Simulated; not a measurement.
# Quadrupolar parameters in H2W2O7

The cell is a computed structure from the Materials Project (it need not be an observed phase), taken as it stands.

Space group Fdd2 (No. 43); a = 10.4209, b = 10.4284, c = 10.4263 Å.

| site | Wyckoff | site symmetry | x | y | z |
| --- | --- | --- | --- | --- | --- |
| H | 16b | 1 | 0.4431 | 0.5473 | 0.8263 |
| W | 16b | 1 | 0.3751 | 0.3754 | 0.4989 |
| O9 | 16b | 1 | 0.5671 | 0.7500 | 0.6252 |
| O11 | 8a | ..2 | 0.7500 | 0.7500 | 0.8085 |
| O12 | 8a | ..2 | 0.2500 | 0.2500 | 0.4434 |
| O13 | 16b | 1 | 0.2501 | 0.4325 | 0.6254 |
| O21 | 8a | ..2 | 0.5000 | 0.5000 | 0.8833 |

One atom of each set is listed; the run and its k-mesh use a cell of 22 atoms with edges of 7.37, 7.37, 7.37 Å.

Method: Kohn–Sham DFT, PBE, plane waves and PAW, scalar-relativistic, 420 eV cutoff, Γ-centred 4×4×4 k-points, Fermi–Dirac smearing 0.02 eV.

V_zz is the principal component of the electric field gradient with the largest magnitude, η = (V_xx − V_yy)/V_zz and C_Q = eQV_zz/h. ν_Q = 3|C_Q|/[2I(2I − 1)].

2H: I = 1, Q = 2.858 mb; ¹⁷O: I = 5/2, Q = -25.58 mb. Quadrupole moments are those of Pyykkö's year-2017 table.

```
site  atoms                     first shell  C_Q (MHz)     η  ν_Q (MHz)
   H      4                   1 O at 0.97 Å      0.290  0.12      0.435
  O9      4  2 W at 1.93–1.95 Å, angle 144°      -1.72  0.21      0.259
 O11      2       2 W at 1.94 Å, angle 143°      -1.77  0.23      0.266
 O12      2       2 W at 1.94 Å, angle 145°      -1.64  0.20      0.246
 O13      4  2 W at 1.93–1.95 Å, angle 144°      -1.70  0.23      0.254
 O21      2       2 H at 0.97 Å, angle 105°       10.2  0.77       1.53
```

At O9, O11, O12 and O13 V_zz runs parallel to the line that joins its two neighbours (within 3°) in each case. At H V_zz points along its bond to O (within 2°).

W has no stable isotope with a ground-state quadrupole moment in the table, so these sites are left out.

At this cell the PBE pressure is -5 GPa, so with PBE the cell would shrink if it were relaxed. The entry's cell may itself be off. The largest force is 0.5 eV/Å, so the atoms aren't at the calculated equilibrium and relaxing them would move these values. Without spin–orbit coupling the gradients at and beside W can be off by some per cent, at some sites by more. The lattice is static: at room temperature water may turn and average the couplings of its hydrogen.

The run took 83 s of wall time (84 s of CPU time) and 0.68 GiB at its peak, on 1 thread of Arm Neoverse V2 (aarch64; 8 cores open to the job, memory cap 2.5 GiB, no GPU), a shared host with a load of 0.6 a core.
